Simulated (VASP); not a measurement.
# WS2 in VASP: notebook

Runs on WS2. Level: PBE+D3(BJ). Tasks: single point, relaxation of cell and atoms.

All numbers are computed with VASP 6.6.1; they aren't measurements. Logs are shortened: lines on timing, memory, paths and dates and some standing lists are left out, and cuts for length are marked.

## (1) The structure

The cell holds a slab with vacuum, 3 atoms: a = 3.184 Å, b = 3.184 Å, c = 16.951 Å, α = 90.00°, β = 90.00°, γ = 120.00°.

## (2) Single point, PBE+D3(BJ)

File INCAR:

```
PREC = Accurate
ENCUT = 520
EDIFF = 1E-6
ISMEAR = 0
SIGMA = 0.1
LREAL = F
LASPH = T
NELM = 80
ALGO = Normal
ISIF = 2
LWAVE = F
LCHARG = F
GGA = PE
IVDW = 12
NBANDS = 20
```

File KPOINTS:

```
Automatic mesh
0
Gamma
  6 6 1
```

File POSCAR:

```
WS2
1.0
    3.1835163552      0.0000000000      0.0000000000
   -1.5917581776      2.7570060369      0.0000000000
    0.0000000000      0.0000000000     16.9505778900
W S
1 2
Direct
    0.3333333300      0.6666666700      0.0000000000
    0.6666666700      0.3333333300      0.9079994900
    0.6666666700      0.3333333300      0.0920005100
```

Potentials or basis: VASP PAW PBE potentials, release 64 (W_sv, S).

Run with:

```bash
$ cat potpaw_PBE.64/W_sv/POTCAR potpaw_PBE.64/S/POTCAR > POTCAR
$ mpirun -np 1 vasp_std > vasp.out
```

OUTCAR:

```text
PREC = Accurate
   ENCUT = 520
   EDIFF = 1E-6
   ISMEAR = 0
   LREAL = F
   LASPH = T
   NELM = 80
   ISIF = 2
   GGA = PE
   IVDW = 12
 IVDW          = 12

 ion  position               nearest neighbor table
   1  0.333  0.667  0.000-   2 2.41   3 2.41   2 2.41   3 2.41   2 2.41   3 2.41
   2  0.667  0.333  0.908-   1 2.41   1 2.41   1 2.41
   3  0.667  0.333  0.092-   1 2.41   1 2.41   1 2.41

  LATTYP: Found a hexagonal cell.
 ALAT       =     3.1835163552
 C/A-ratio  =     5.3244827413

  Lattice vectors:

 A1 = (   3.1835163552,   0.0000000000,   0.0000000000)
 A2 = (  -1.5917581776,   2.7570060369,   0.0000000000)
 A3 = (   0.0000000000,   0.0000000000,  16.9505778900)

Analysis of symmetry for initial positions (statically):
=====================================================================
 Subroutine PRICEL returns:
 Original cell was already a primitive cell.

 Routine SETGRP: Setting up the symmetry group for a
 hexagonal supercell.

 Subroutine GETGRP returns: Found 12 space group operations
 (whereof 12 operations were pure point group operations)
 out of a pool of 24 trial point group operations.

The static configuration has the point symmetry D_3h.

Analysis of symmetry for dynamics (positions and initial velocities):
=====================================================================
 Subroutine PRICEL returns:
 Original cell was already a primitive cell.

 Routine SETGRP: Setting up the symmetry group for a
 hexagonal supercell.

 Subroutine GETGRP returns: Found 12 space group operations
 (whereof 12 operations were pure point group operations)
 out of a pool of 24 trial point group operations.

The dynamic configuration has the point symmetry D_3h.

 Subroutine INISYM returns: Found 12 space group operations
 (whereof 12 operations are pure point group operations),
 and found     1 'primitive' translations

----------------------------------------------------------------------------------------

                                     Primitive cell

  volume of cell :     148.7748

  direct lattice vectors                    reciprocal lattice vectors
     3.183516355  0.000000000  0.000000000     0.314118066  0.181356150  0.000000000
    -1.591758178  2.757006037  0.000000000     0.000000000  0.362712300  0.000000000
     0.000000000  0.000000000 16.950577890     0.000000000  0.000000000  0.058995039

  length of vectors
     3.183516355  3.183516355 16.950577890     0.362712300  0.362712300  0.058995039

  position of ions in fractional coordinates (direct lattice)
     0.333333330  0.666666670  0.000000000
     0.666666670  0.333333330  0.907999490
     0.666666670  0.333333330  0.092000510

  ion indices of the primitive-cell ions
   primitive index   ion index
                 1           1
                 2           2
                 3           3

----------------------------------------------------------------------------------------

 KPOINTS: Automatic mesh

Automatic generation of k-mesh.
 Grid dimensions read from file:
 generate k-points for:    6    6    1

 Generating k-lattice:

  Cartesian coordinates                     Fractional coordinates (reciprocal lattice)
     0.052353011  0.030226025  0.000000000     0.166666667 -0.000000000  0.000000000
     0.000000000  0.060452050  0.000000000     0.000000000  0.166666667  0.000000000
     0.000000000  0.000000000  0.058995039     0.000000000  0.000000000  1.000000000

  Length of vectors
     0.060452050  0.060452050  0.058995039

  Shift w.r.t. Gamma in fractional coordinates (k-lattice)
     0.000000000  0.000000000  0.000000000

 Subroutine IBZKPT returns following result:
 ===========================================

 Found      7 irreducible k-points:

 Following reciprocal coordinates:
            Coordinates               Weight
  0.000000  0.000000  0.000000      1.000000
  0.166667  0.000000  0.000000      6.000000
  0.333333 -0.000000  0.000000      6.000000
  0.500000  0.000000  0.000000      3.000000
  0.166667  0.166667  0.000000      6.000000
  0.333333  0.166667  0.000000     12.000000
  0.333333  0.333333  0.000000      2.000000
   k-points           NKPTS =      7   k-points in BZ     NKDIM =      7   number of bands    NBANDS=     20
   number of dos      NEDOS =    301   number of ions     NIONS =      3
   total plane-waves  NPLWV =  72576
   dimension x,y,z NGX =    24 NGY =   24 NGZ =  126
   dimension x,y,z NGXF=    48 NGYF=   48 NGZF=  252
   ions per type =               1   2
   NGX,Y,Z   is equivalent  to a cutoff of  12.53, 12.53, 12.36 a.u.
   NGXF,Y,Z  is equivalent  to a cutoff of  25.07, 25.07, 24.72 a.u.
 SYSTEM =  unknown system
   PREC   = accura    normal or accurate (medium, high low for compatibility)
   ISTART =      0    job   : 0-new  1-cont  2-samecut
   ICHARG =      2    charge: 1-file 2-atom 10-const
   ISPIN  =      1    spin polarized calculation?
   LNONCOLLINEAR =      F non collinear calculations
   LSORBIT =      F    spin-orbit coupling
   LASPH  =      T    aspherical Exc in radial PAW
   ENCUT  =  520.0 eV  38.22 Ry    6.18 a.u.   5.92  5.92 31.52*2*pi/ulx,y,z
   NELM   =     80;   NELMIN=  2; NELMDL= -5     # of ELM steps
   EDIFF  = 0.1E-05   stopping-criterion for ELM
   LREAL  =      F    real-space projection
   EDIFFG = 0.1E-04   stopping-criterion for IOM
   NSW    =      0    number of steps for IOM
   IBRION =     -1    ionic relax: 0-MD 1-quasi-New 2-CG
   NFREE  =      0    steps in history (QN), initial steepest desc. (CG)
   ISIF   =      2    stress and relaxation
   ISYM   =      2    0-nonsym 1-usesym 2-fastsym
   POTIM  = 0.5000    time-step for ionic-motion
   TEBEG  =    0.0;   TEEND  =   0.0 temperature during run
   PSTRESS=    0.0 pullay stress
   NELECT =      26.0000    total number of electrons
   NUPDOWN=      -1.0000    fix difference up-down
   EMIN   =  10.00;   EMAX   =-10.00  energy-range for DOS
   EFERMI =   0.00;   METHOD = LEGACY
   ISMEAR =     0;   SIGMA  =   0.10  broadening in eV -4-tet -1-fermi 0-gaus
   EFERMI_NEDOS =   21; number of points for ismear=-14 and -15
   IALGO  =     38    algorithm
   IMIX   =      4    mixing-type and parameters
     AMIX     =   0.40;   BMIX     =  1.00
     AMIX_MAG =   1.60;   BMIX_MAG =  1.00
  volume/ion in A,a.u.               =      49.59       334.66
  Fermi-wavevector in a.u.,A,eV,Ry     =   0.915285  1.729637 11.398226  0.837746
  Thomas-Fermi vector in A             =   2.040009
   LORBIT       =      0    0 simple, 1 ext, 2 COOP (PROOUT), +10 PAW based schemes
   GGA     = PE    functional components
   LHFCALC =     F    Hartree Fock is set to
   AEXX    =    0.0000 exact exchange contribution
   IVDW    =    12    specifies the selected vdW correction
   LEPSILON=     F    determine dielectric tensor
   LRPA    =     F    only Hartree local field effects (RPA)
 non-spin polarized calculation
 Gauss-broadening in eV      SIGMA  =   0.10
  energy-cutoff  :      520.00
  volume of cell :      148.77
 maximum number of plane-waves:      4024
 NGX is ok and might be reduce to    24
   NGX = 11   NGY = 11   NGZ = 63

 number of electron      25.9999999 magnetization

 Free energy of the ion-electron system (eV)
  ---------------------------------------------------
  ext. energy  EPLUGINS =         0.00000000
  ---------------------------------------------------
  free energy    TOTEN  =       -23.66837316 eV

  energy without entropy =      -23.66837316  energy(sigma->0) =      -23.66837316

 E-fermi :  -0.7685     XC(G=0):  -4.5414

 val. band max:       -1.2146133266   @ k =   0.3333   0.3333   0.0000
 cond. band min:       0.5814578471   @ k =   0.3333   0.3333   0.0000
 fundamental gap:      1.7960711737
 Fermi energy:        -0.7684779130

 k-point     1 :       0.0000    0.0000    0.0000
  band No.  band energies     occupation
      1     -75.2274      2.00000
      2     -39.4672      2.00000
      3     -39.3181      2.00000
      4     -39.3181      2.00000
      5     -15.9869      2.00000
      6     -14.3214      2.00000
[... 12 lines left out ...]
     19       4.2548      0.00000
     20       4.3481      0.00000

 k-point     2 :       0.1667    0.0000    0.0000
  band No.  band energies     occupation
      1     -75.2232      2.00000
      2     -39.4519      2.00000
      3     -39.4026      2.00000
      4     -39.3378      2.00000
      5     -15.5466      2.00000
      6     -14.1640      2.00000
[... 12 lines left out ...]
     19       4.7868      0.00000
     20       5.6049      0.00000

 k-point     3 :       0.3333   -0.0000    0.0000
  band No.  band energies     occupation
      1     -75.2149      2.00000
      2     -39.5681      2.00000
      3     -39.4212      2.00000
      4     -39.3770      2.00000
      5     -14.5167      2.00000
      6     -13.8057      2.00000
[... 12 lines left out ...]
     19       6.0300      0.00000
     20       6.0592      0.00000

 k-point     4 :       0.5000    0.0000    0.0000
  band No.  band energies     occupation
      1     -75.2107      2.00000
      2     -39.6491      2.00000
      3     -39.4058      2.00000
      4     -39.3965      2.00000
      5     -13.8707      2.00000
      6     -13.5969      2.00000
[... 12 lines left out ...]
     19       6.4748      0.00000
     20       6.7110      0.00000

 k-point     5 :       0.1667    0.1667    0.0000
  band No.  band energies     occupation
      1     -75.2170      2.00000
      2     -39.5116      2.00000
      3     -39.4289      2.00000
      4     -39.3832      2.00000
      5     -14.8017      2.00000
      6     -13.8982      2.00000
[... 12 lines left out ...]
     19       5.7658      0.00000
     20       6.7291      0.00000

 k-point     6 :       0.3333    0.1667    0.0000
  band No.  band energies     occupation
      1     -75.2107      2.00000
      2     -39.6078      2.00000
      3     -39.4393      2.00000
      4     -39.4058      2.00000
      5     -13.8933      2.00000
      6     -13.5779      2.00000
[... 12 lines left out ...]
     19       7.0124      0.00000
     20       7.2523      0.00000

 k-point     7 :       0.3333    0.3333    0.0000
  band No.  band energies     occupation
      1     -75.2086      2.00000
      2     -39.5662      2.00000
      3     -39.5326      2.00000
      4     -39.3981      2.00000
      5     -13.5558      2.00000
      6     -13.4345      2.00000
[... 12 lines left out ...]
     19       5.8787      0.00000
     20       8.1299      0.00000

------------------------ aborting loop because EDIFF is reached ----------------------------------------

 Edisp (eV)   -0.92085

 E8    (eV) :    -0.4133

  FORCE on cell =-STRESS in cart. coord.  units (eV):
  Direction    XX          YY          ZZ          XY          YZ          ZX
  --------------------------------------------------------------------------------------
  -------------------------------------------------------------------------------------
  Total      -0.56723    -0.56723     0.48738     0.00000    -0.00000     0.00000
  in kB      -6.10863    -6.10863     5.24864     0.00000    -0.00000     0.00000
  external pressure =       -2.32 kB  Pullay stress =        0.00 kB

 VOLUME and BASIS-vectors are now :
 -----------------------------------------------------------------------------
  energy-cutoff  :      520.00
  volume of cell :      148.77
      direct lattice vectors                 reciprocal lattice vectors
     3.183516355  0.000000000  0.000000000     0.314118066  0.181356150  0.000000000
    -1.591758178  2.757006037  0.000000000     0.000000000  0.362712300  0.000000000
     0.000000000  0.000000000 16.950577890     0.000000000  0.000000000  0.058995039

 POSITION                                       TOTAL-FORCE (eV/Angst)
 -----------------------------------------------------------------------------------
     -0.00000      1.83800      0.00000         0.000000      0.000000      0.000000
      1.59176      0.91900     15.39112        -0.000000     -0.000000     -0.169356
      1.59176      0.91900      1.55946        -0.000000      0.000000      0.169356
 -----------------------------------------------------------------------------------
    total drift:                                0.000002     -0.000001     -0.000000

  FREE ENERGIE OF THE ION-ELECTRON SYSTEM (eV)
  ---------------------------------------------------
  free  energy   TOTEN  =       -24.5892279579 eV

  energy  without entropy=      -24.5892279579  energy(sigma->0) =      -24.58922796
```

It took 36 s on 1 thread of AMD EPYC 7R13 (Zen 3), shared host; peak memory 0.21 GiB.

Results:

```
Free energy                : -24.5892 eV
Largest force              : 0.169 eV/Å
Band gap on the k mesh     : 1.80 eV, direct
Dispersion energy per atom : -0.307 eV
```

Forces in eV/Å, atoms in the order of the input:
```
W    0.000  0.000  0.000
S    0.000  0.000 -0.169
S    0.000  0.000  0.169
```

Caveat: spin-orbit coupling is left out, which moves the levels of the heavy elements.

## (3) Single point, PBE+D3(BJ)

This run uses another cell than the first one, of 48.82 Å³/atom, 0.984 times its volume.

File INCAR:

```
ALGO = Normal ; EDIFF = 1E-6
ENCUT = 520 ; GGA = PE
ISIF = 2 ; ISMEAR = 0
IVDW = 12 ; LASPH = True
LCHARG = False ; LREAL = False
LWAVE = False ; NBANDS = 20
NELM = 100 ; PREC = Accurate
SIGMA = 0.02
```

File KPOINTS:

```
k-points
0
Gamma
  12 12 2
```

File POSCAR:

```
WS2
1.0
    3.1597167005      0.0000000000      0.0000000000
   -1.5798583503      2.7363949314      0.0000000000
    0.0000000000      0.0000000000     16.9394672236
W S
1 2
Direct
    0.3333333333      0.6666666667      0.0000000000
    0.6666666667      0.3333333333      0.9069626205
    0.6666666667      0.3333333333      0.0930373795
```

Potentials or basis: VASP PAW PBE potentials, release 64 (W_sv, S).

Run with:

```bash
$ cat potpaw_PBE.64/W_sv/POTCAR potpaw_PBE.64/S/POTCAR > POTCAR
$ mpirun -np 1 vasp_std > vasp.out
```

OUTCAR:

```text
EDIFF = 1E-6
   ENCUT = 520
   GGA = PE
   ISIF = 2
   ISMEAR = 0
   IVDW = 12
   LASPH = True
   LREAL = False
   NELM = 100
   PREC = Accurate
 IVDW          = 12

 ion  position               nearest neighbor table
   1  0.333  0.667  0.000-   2 2.41   3 2.41   2 2.41   3 2.41   2 2.41   3 2.41
   2  0.667  0.333  0.907-   1 2.41   1 2.41   1 2.41
   3  0.667  0.333  0.093-   1 2.41   1 2.41   1 2.41

  LATTYP: Found a hexagonal cell.
[... 749 lines left out ...]

 Edisp (eV)   -0.93226

 E8    (eV) :    -0.4184

  FORCE on cell =-STRESS in cart. coord.  units (eV):
  Direction    XX          YY          ZZ          XY          YZ          ZX
  --------------------------------------------------------------------------------------
  -------------------------------------------------------------------------------------
  Total      -0.02194    -0.02194    -0.03108     0.00000     0.00000    -0.00000
  in kB      -0.24001    -0.24001    -0.33998     0.00000     0.00000    -0.00000
  external pressure =       -0.27 kB  Pullay stress =        0.00 kB

 VOLUME and BASIS-vectors are now :
 -----------------------------------------------------------------------------
  energy-cutoff  :      520.00
  volume of cell :      146.46
      direct lattice vectors                 reciprocal lattice vectors
     3.159716701  0.000000000  0.000000000     0.316484070  0.182722163  0.000000000
    -1.579858350  2.736394931  0.000000000     0.000000000  0.365444325  0.000000000
     0.000000000  0.000000000 16.939467224     0.000000000  0.000000000  0.059033734

 POSITION                                       TOTAL-FORCE (eV/Angst)
 -----------------------------------------------------------------------------------
     -0.00000      1.82426      0.00000        -0.000000     -0.000000      0.000000
      1.57986      0.91213     15.36346         0.000000      0.000000     -0.002923
      1.57986      0.91213      1.57600         0.000000      0.000000      0.002923
 -----------------------------------------------------------------------------------
    total drift:                               -0.000000      0.000000     -0.000000

  FREE ENERGIE OF THE ION-ELECTRON SYSTEM (eV)
  ---------------------------------------------------
  free  energy   TOTEN  =       -24.5988710293 eV

  energy  without entropy=      -24.5988710293  energy(sigma->0) =      -24.59887103
```

OSZICAR:

```text
N       E                     dE             d eps       ncg     rms          rms(c)
DAV:   1     0.177668803049E+03    0.17767E+03   -0.13795E+04  1824   0.108E+03
DAV:   2    -0.112943235147E+02   -0.18896E+03   -0.18299E+03  1972   0.257E+02
DAV:   3    -0.247886453316E+02   -0.13494E+02   -0.13401E+02  2020   0.667E+01
[... 14 lines left out ...]
DAV:  18    -0.236665987684E+02   -0.33935E-04   -0.21920E-06  1484   0.598E-03    0.119E-02
DAV:  19    -0.236666060857E+02   -0.73174E-05   -0.30666E-07  1536   0.251E-03    0.633E-03
DAV:  20    -0.236666127223E+02   -0.66366E-05   -0.53151E-07  1524   0.248E-03    0.213E-03
DAV:  21    -0.236666140484E+02   -0.13260E-05   -0.84622E-08  1332   0.114E-03    0.349E-03
DAV:  22    -0.236666141006E+02   -0.52254E-07   -0.77430E-09  1160   0.504E-04
   1 F= -.24598871E+02 E0= -.24598871E+02  d E =-.547895E-23
```

It took 60 s on 1 thread of Intel Xeon 6975P-C (Granite Rapids), shared host; peak memory 0.3 GiB.

Results:

```
Free energy                : -24.5989 eV
Band gap on the k mesh     : 1.92 eV, direct
Dispersion energy per atom : -0.311 eV
```

Forces on the atoms (eV/Å):
```
W    0.000  0.000  0.000
S    0.000  0.000 -0.003
S    0.000  0.000  0.003
```

Levels at points of the mesh, in eV from the valence-band top:
```csv
k point,band 10,band 11,band 12,band 13,band 14,band 15,band 16,band 17
"(0.00, 0.00, 0.00)",-2.21,-1.57,-1.57,-0.14,2.93,2.93,3.07,3.07
"(0.50, 0.00, 0.00)",-3.40,-2.22,-1.22,-0.96,2.95,3.37,4.06,4.75
"(0.00, 0.00, 0.50)",-2.21,-1.57,-1.57,-0.14,2.93,2.93,3.07,3.07
"(0.50, 0.00, 0.50)",-3.40,-2.22,-1.22,-0.96,2.95,3.37,4.06,4.75
```

Caveat: spin-orbit coupling is left out, which moves the levels of the heavy elements.

(Part 1 of 2 ends here.)
